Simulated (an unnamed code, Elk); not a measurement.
## Where the states of Sr lie

```cif
data_structure
_symmetry_space_group_name_H-M 'Fm-3m'
_symmetry_Int_Tables_number 225
_cell_length_a 6.0847
_cell_length_b 6.0847
_cell_length_c 6.0847
_cell_angle_alpha 90.000
_cell_angle_beta 90.000
_cell_angle_gamma 90.000
_cell_volume 225.28
loop_
_atom_site_label
_atom_site_type_symbol
_atom_site_symmetry_multiplicity
_atom_site_Wyckoff_symbol
_atom_site_fract_x
_atom_site_fract_y
_atom_site_fract_z
_atom_site_occupancy
Sr1 Sr 4 a 0.00000 0.00000 0.00000 1
```

The runs use the primitive cell with vectors (0.000, 3.042, 3.042), (3.042, 0.000, 3.042), (3.042, 3.042, 0.000) Å, to which the k mesh refers.

The cell is COD entry 9008484, as deposited and not checked against the literature; nothing was relaxed.

The calculation used Elk 11.2.3 with local patches, DFT, PBE, all-electron APW+lo, Dirac cores, scalar-relativistic bands.

Sampling and basis: a Γ-centred 8×8×8 k mesh, Fermi–Dirac smearing of 0.0816 eV, R·Kmax = 8 on the mean sphere radius, lmax = 10, no spin polarisation; local orbitals for empty d or f shells were added to the species files; the unnamed code's LAPW agrees with Elk's plain run of this crystal in finding no gap (where the two part, Elk's levels and gaps are left out).

(1) Which of the resolved shells contributes most within 0.3 eV of the Fermi level?

(2) Tabulate the density of states.

## Answers

(1) Sr d, with 16 % of all states there; Sr p follows with 4 %.

(2) States per eV and cell, averaged over 0.6 eV, from -3.8 to 3.5 eV, with energies (bin centres) from the Fermi level; empty bins are left out. The partial columns, the largest 4 alone, are parts inside the muffin-tin spheres by angular momentum, or the part between the spheres (interstitial), summed over atoms of an element.
```tsv
E (eV)	total	interstitial	Sr d	Sr p	Sr s
-3.6	0.03	0.02	0.00	0.00	0.00
-3.0	0.19	0.17	0.00	0.00	0.02
-2.4	0.33	0.29	0.00	0.01	0.03
-1.9	0.49	0.42	0.01	0.01	0.04
-1.3	0.77	0.65	0.04	0.02	0.05
-0.7	1.06	0.88	0.10	0.03	0.05
-0.1	0.86	0.70	0.11	0.03	0.02
0.5	2.23	1.70	0.45	0.07	0.01
1.0	2.14	1.57	0.50	0.07	0.00
1.6	1.38	0.91	0.45	0.02	0.00
2.2	1.24	0.72	0.51	0.01	0.00
2.8	2.45	1.41	0.99	0.02	0.02
3.3	1.41	0.75	0.63	0.02	0.01
```

Wall time: unnamed code, 3.3 s on one thread of Intel Xeon Platinum 8581C (Emerald Rapids). The hosts were shared, so the times are rough. The unnamed code was a development build.
